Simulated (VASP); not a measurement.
# TiSi (Amm2) in VASP: a series of runs

Runs on TiSi. Level: LDA. Tasks: single point.

Program: VASP 6.6.1. These are calculated values, not measurements. Logs are shortened: lines on timing, memory, paths and dates and some standing lists are left out, and cuts for length are marked.

### Step 1. Starting point

Symmetry: Amm2, No. 38, orthorhombic system. The conventional cell has a = 3.799 Å, b = 3.613 Å, c = 4.279 Å, α = 90.00°, β = 90.00°, γ = 90.00°. Around Ti (site symmetry mm2) lie 8 Si at 2.62 to 2.90 Å and 4 Ti at 2.80 Å. Si (site symmetry mm2) has 8 Ti at 2.62 to 2.90 Å and 4 Si at 2.80 Å as nearest neighbours.

The cell comes from a database or a generator and needn't be the stable form of this composition.

### Step 2. Single point, LDA

INCAR

```
  ADDGRID = False
  ALGO = Normal
  EDIFF = 1E-6
  ENCUT = 300
  GGA = CA
  ISIF = 2
  ISMEAR = 0
  LASPH = True
  LCHARG = False
  LREAL = False
  LWAVE = False
  NELM = 100
  PREC = Accurate
  SIGMA = 0.05
```

KPOINTS

```
k-points
0
Gamma
  2 3 3
```

POSCAR

```
TiSi
1.0
    3.7989490000      0.0000000000      0.0000000000
    0.0000000000      1.8066970000      2.1394810000
    0.0000000000     -1.8066970000      2.1394810000
Ti Si
1 1
Direct
    0.0000000000      0.0448360000      0.0448360000
    0.5000000000      0.5566640000      0.5566640000
```

Potentials or basis: VASP PAW LDA potentials, release 64 (Ti_sv, Si).

Started as:

```
$ cat potpaw_LDA.64/Ti_sv/POTCAR potpaw_LDA.64/Si/POTCAR > POTCAR
$ mpirun -np 1 vasp_std > vasp.out
```

OUTCAR:

```text
EDIFF = 1E-6
   ENCUT = 300
   GGA = CA
   ISIF = 2
   ISMEAR = 0
   LASPH = True
   LREAL = False
   NELM = 100
   PREC = Accurate

 Found      8 irreducible k-points:

 Following reciprocal coordinates:
            Coordinates               Weight
  0.000000  0.000000  0.000000      1.000000
  0.500000  0.000000  0.000000      1.000000
  0.000000  0.333333  0.000000      4.000000
  0.500000  0.333333  0.000000      4.000000
  0.000000  0.333333  0.333333      2.000000
  0.500000  0.333333  0.333333      2.000000
   k-points           NKPTS =      8   k-points in BZ     NKDIM =      8   number of bands    NBANDS=     12
   number of dos      NEDOS =    301   number of ions     NIONS =      2
   total plane-waves  NPLWV =   6144
   dimension x,y,z NGX =    24 NGY =   16 NGZ =   16
   dimension x,y,z NGXF=    48 NGYF=   32 NGZF=   32
   ions per type =               1   1
   NGX,Y,Z   is equivalent  to a cutoff of  10.50,  9.50,  9.50 a.u.
   NGXF,Y,Z  is equivalent  to a cutoff of  21.01, 19.00, 19.00 a.u.
 SYSTEM =  unknown system
   PREC   = accura    normal or accurate (medium, high low for compatibility)
   ISTART =      0    job   : 0-new  1-cont  2-samecut
   ICHARG =      2    charge: 1-file 2-atom 10-const
   ISPIN  =      1    spin polarized calculation?
   LNONCOLLINEAR =      F non collinear calculations
   LSORBIT =      F    spin-orbit coupling
   LASPH  =      T    aspherical Exc in radial PAW
   ENCUT  =  300.0 eV  22.05 Ry    4.70 a.u.   5.37  3.95  3.95*2*pi/ulx,y,z
   NELM   =    100;   NELMIN=  2; NELMDL= -5     # of ELM steps
   EDIFF  = 0.1E-05   stopping-criterion for ELM
[... 8 lines left out ...]
   TEBEG  =    0.0;   TEEND  =   0.0 temperature during run
   PSTRESS=    0.0 pullay stress
   NELECT =      16.0000    total number of electrons
   NUPDOWN=      -1.0000    fix difference up-down
   EMIN   =  10.00;   EMAX   =-10.00  energy-range for DOS
   EFERMI =   0.00;   METHOD = LEGACY
   ISMEAR =     0;   SIGMA  =   0.05  broadening in eV -4-tet -1-fermi 0-gaus
   EFERMI_NEDOS =   21; number of points for ismear=-14 and -15
   IALGO  =     38    algorithm
   IMIX   =      4    mixing-type and parameters
     AMIX     =   0.40;   BMIX     =  1.00
     AMIX_MAG =   1.60;   BMIX_MAG =  1.00
  volume/ion in A,a.u.               =      14.68        99.10
  Fermi-wavevector in a.u.,A,eV,Ry     =   1.337065  2.526686 24.323706  1.787742
  Thomas-Fermi vector in A             =   2.465642
   LORBIT       =      0    0 simple, 1 ext, 2 COOP (PROOUT), +10 PAW based schemes
   GGA     = CA    functional components
   LHFCALC =     F    Hartree Fock is set to
   AEXX    =    0.0000 exact exchange contribution
   IVDW    =     0    specifies the selected vdW correction
   LEPSILON=     F    determine dielectric tensor
   LRPA    =     F    only Hartree local field effects (RPA)
 non-spin polarized calculation
 Gauss-broadening in eV      SIGMA  =   0.05
  energy-cutoff  :      300.00
  volume of cell :       29.37
 maximum number of plane-waves:       356
 NGX is ok and might be reduce to    24
   NGX = 11   NGY =  7   NGZ =  7

 number of electron      16.0000003 magnetization

 Free energy of the ion-electron system (eV)
  ---------------------------------------------------
  ext. energy  EPLUGINS =         0.00000000
  ---------------------------------------------------
  free energy    TOTEN  =       -15.88913668 eV

  energy without entropy =      -15.88600210  energy(sigma->0) =      -15.88756939

 E-fermi :   9.9880     XC(G=0): -11.9115

 val. band max:        9.7097322390   @ k =   0.0000  -0.3333   0.3333
 cond. band min:       9.9880450394   @ k =   0.0000   0.3333   0.3333
 fundamental gap:      0.2783128004
 Fermi energy:         9.9880445527

 k-point     1 :       0.0000    0.0000    0.0000
  band No.  band energies     occupation
      1     -46.2222      2.00000
      2     -22.9831      2.00000
      3     -22.6618      2.00000
      4     -22.5268      2.00000
      5      -1.5944      2.00000
      6       7.4940      2.00000
      7       8.4051      2.00000
      8       8.7140      2.00000
      9      11.4230      0.00000
     10      12.1214      0.00000
     11      12.5007      0.00000
     12      15.0996      0.00000

 k-point     2 :       0.5000    0.0000    0.0000
  band No.  band energies     occupation
      1     -46.2204      2.00000
      2     -23.0264      2.00000
      3     -22.6601      2.00000
      4     -22.5255      2.00000
      5      -0.2330      2.00000
      6       3.5535      2.00000
      7       8.9929      2.00000
      8      10.4030      0.00000
      9      10.4108      0.00000
     10      11.5286      0.00000
     11      12.5840      0.00000
     12      17.1173      0.00000

 k-point     3 :       0.0000    0.3333    0.0000
  band No.  band energies     occupation
      1     -46.1688      2.00000
      2     -23.0157      2.00000
      3     -22.9298      2.00000
      4     -22.5635      2.00000
      5       0.5213      2.00000
      6       6.2674      2.00000
      7       7.3628      2.00000
      8       8.7034      2.00000
      9      11.4771      0.00000
     10      12.0184      0.00000
     11      12.6805      0.00000
     12      13.7680      0.00000

 k-point     4 :       0.5000    0.3333    0.0000
  band No.  band energies     occupation
      1     -46.1671      2.00000
      2     -23.0100      2.00000
      3     -22.9643      2.00000
      4     -22.5614      2.00000
      5       1.2039      2.00000
      6       5.7496      2.00000
      7       6.9010      2.00000
      8       9.0516      2.00000
      9      11.1296      0.00000
     10      11.4365      0.00000
     11      11.7786      0.00000
     12      13.5921      0.00000

 k-point     5 :       0.0000    0.3333    0.3333
  band No.  band energies     occupation
      1     -46.1203      2.00000
      2     -22.9556      2.00000
      3     -22.9368      2.00000
      4     -22.8845      2.00000
      5       1.7447      2.00000
      6       7.3025      2.00000
      7       8.4327      2.00000
      8       9.0702      2.00000
      9       9.9880      0.99999
     10      10.1435      0.00001
     11      12.8954      0.00000
     12      13.8401      0.00000

 k-point     6 :       0.5000    0.3333    0.3333
  band No.  band energies     occupation
      1     -46.1186      2.00000
      2     -22.9511      2.00000
      3     -22.9332      2.00000
      4     -22.9152      2.00000
      5       2.4696      2.00000
      6       6.0285      2.00000
      7       7.3710      2.00000
      8      10.3771      0.00000
      9      10.5378      0.00000
     10      11.5748      0.00000
     11      11.7534      0.00000
     12      11.8171      0.00000

 [... further k-points ...]
[... 5 lines left out ...]
  --------------------------------------------------------------------------------------
  -------------------------------------------------------------------------------------
  Total       -0.5104575     -0.8493931     -4.3130620      0.0000000      0.0000000      0.0000000
  in kB      -27.8472904    -46.3374452   -235.2930306      0.0000000      0.0000000      0.0000000
  external PRESSURE =    -103.1592554 kB  Pullay stress =       0.0000000 kB

 VOLUME and BASIS-vectors are now :
 -----------------------------------------------------------------------------
  energy-cutoff  :      300.00
  volume of cell :       29.37
      direct lattice vectors                 reciprocal lattice vectors
     3.798949000  0.000000000  0.000000000     0.263230699  0.000000000  0.000000000
     0.000000000  1.806697000  2.139481000     0.000000000  0.276748121  0.233701538
     0.000000000 -1.806697000  2.139481000     0.000000000 -0.276748121  0.233701538

 POSITION                                       TOTAL-FORCE (eV/Angst)
 -----------------------------------------------------------------------------------
      0.00000      0.00000      0.19185         0.000000      0.000000      0.039527
      1.89947      0.00000      2.38194         0.000000      0.000000     -0.039527
 -----------------------------------------------------------------------------------
    total drift:                               -0.000000     -0.000000      0.000198

  FREE ENERGIE OF THE ION-ELECTRON SYSTEM (eV)
  ---------------------------------------------------
  free  energy   TOTEN  =       -15.8891366843 eV

  energy  without entropy=      -15.8860020990  energy(sigma->0) =      -15.88756939
```

stdout:

```text
POSCAR found type information on POSCAR TiSi
 POSCAR found :  2 types and       2 ions
 scaLAPACK will be used
 LDA part: xc-table for (Slater(with rela. corr.)+CA(PZ))
 , standard interpolation
 POSCAR, INCAR and KPOINTS ok, starting setup
 FFT: planning ... GRIDC
 FFT: planning ... GRID_SOFT
 FFT: planning ... GRID
 WAVECAR not read
 entering main loop
```

Run time: 2.8 s. Hardware: 1 thread of AMD EPYC 7R43 (Zen 3), shared host; peak memory 0.07 GiB.

The run converged, but some of its settings lie outside the range that counts as converged, so its numbers aren't taken as properties of the crystal.

Results:

```yaml
Free_energy: -15.8891 eV
Largest_force: 0.040 eV/Å
Band_gap_on_the_k_mesh: none (metal or under the smearing width)
```

Caveat: the k mesh is coarse (spacing up to 0.83 Å⁻¹), so the values aren't converged; the cutoff is under 1.25 times the usual one of these potentials, so pressure, stress and relaxed cells hold a basis-set (Pulay) error.

### Step 3. Single point, LDA

INCAR: that of step 2 with these lines changed.

```diff
@@ -3,3 +3,3 @@
   EDIFF = 1E-6
-  ENCUT = 300
+  ENCUT = 350
   GGA = CA
```

KPOINTS is that of step 2.

POSCAR is that of step 2.

Potentials or basis: VASP PAW LDA potentials, release 64 (Ti_sv, Si).

Started as:

```
$ cat potpaw_LDA.64/Ti_sv/POTCAR potpaw_LDA.64/Si/POTCAR > POTCAR
$ mpirun -np 1 vasp_std > vasp.out
```

It took 3 s on 1 thread of AMD EPYC 7R43 (Zen 3), shared host; peak memory 0.08 GiB.

The run converged, but some of its settings lie outside the range that counts as converged, so its numbers aren't taken as properties of the crystal.

What came out:

| Quantity | Value |
| --- | --- |
| Free energy | -15.8923 eV |
| Pressure | -10.5 GPa |
| Largest force | 0.039 eV/Å |
| Band gap on the k mesh | none (metal or under the smearing width) |

Caveat: the k mesh is coarse (spacing up to 0.83 Å⁻¹), so the values aren't converged.

### Step 4. Single point, LDA

INCAR: that of step 3 with these lines changed.

```diff
@@ -3,3 +3,3 @@
   EDIFF = 1E-6
-  ENCUT = 350
+  ENCUT = 400
   GGA = CA
```

KPOINTS is that of step 3.

POSCAR is that of step 3.

Potentials or basis: VASP PAW LDA potentials, release 64 (Ti_sv, Si).

Started as:

```
$ cat potpaw_LDA.64/Ti_sv/POTCAR potpaw_LDA.64/Si/POTCAR > POTCAR
$ mpirun -np 1 vasp_std > vasp.out
```

OUTCAR:

```text
EDIFF = 1E-6
   ENCUT = 400
   GGA = CA
   ISIF = 2
   ISMEAR = 0
   LASPH = True
   LREAL = False
   NELM = 100
   PREC = Accurate

 Found      8 irreducible k-points:

 Following reciprocal coordinates:
            Coordinates               Weight
  0.000000  0.000000  0.000000      1.000000
  0.500000  0.000000  0.000000      1.000000
  0.000000  0.333333  0.000000      4.000000
  0.500000  0.333333  0.000000      4.000000
  0.000000  0.333333  0.333333      2.000000
  0.500000  0.333333  0.333333      2.000000
[... 159 lines left out ...]
      8      10.3701      0.00000
      9      10.5193      0.00000
     10      11.5641      0.00000
     11      11.7436      0.00000
     12      11.8069      0.00000

 [... further k-points ...]
[... 5 lines left out ...]
  --------------------------------------------------------------------------------------
  -------------------------------------------------------------------------------------
  Total       -0.5223915     -0.9076594     -4.3526334      0.0000000      0.0000000      0.0000000
  in kB      -28.4983357    -49.5160841   -237.4517935      0.0000000      0.0000000      0.0000000
  external PRESSURE =    -105.1554044 kB  Pullay stress =       0.0000000 kB

 VOLUME and BASIS-vectors are now :
 -----------------------------------------------------------------------------
  energy-cutoff  :      400.00
  volume of cell :       29.37
      direct lattice vectors                 reciprocal lattice vectors
     3.798949000  0.000000000  0.000000000     0.263230699  0.000000000  0.000000000
     0.000000000  1.806697000  2.139481000     0.000000000  0.276748121  0.233701538
     0.000000000 -1.806697000  2.139481000     0.000000000 -0.276748121  0.233701538

 POSITION                                       TOTAL-FORCE (eV/Angst)
 -----------------------------------------------------------------------------------
      0.00000      0.00000      0.19185         0.000000      0.000000      0.039136
      1.89947      0.00000      2.38194         0.000000      0.000000     -0.039136
 -----------------------------------------------------------------------------------
    total drift:                               -0.000000     -0.000000     -0.000152

  FREE ENERGIE OF THE ION-ELECTRON SYSTEM (eV)
  ---------------------------------------------------
  free  energy   TOTEN  =       -15.8960845606 eV

  energy  without entropy=      -15.8929500169  energy(sigma->0) =      -15.89451729
```

Wall time 3.3 s (1 thread of AMD EPYC 7R43 (Zen 3), shared host); peak memory 0.08 GiB.

These settings aren't checked as converged: the numbers below hold their error.

Results:

- Free energy: -15.8961 eV
- Pressure: -10.5 GPa
- Largest force: 0.039 eV/Å
- Band gap on the k mesh: none (metal or under the smearing width)

Caveat: the k mesh is coarse (spacing up to 0.83 Å⁻¹), so the values aren't converged.

### Step 5. The reference run

An earlier run on the cell as given: functional PBEsol; potentials or basis VASP PAW PBE potentials, release 64 (Ti_sv, Si); cutoff 520 eV; k mesh 7 × 10 × 10; occupations fermi-dirac, width 0.05 eV; no spin polarisation.

- Pressure: -4.4 GPa
- Largest force: 0.042 eV/Å
- Band gap on the k mesh: none (metal or under the smearing width)
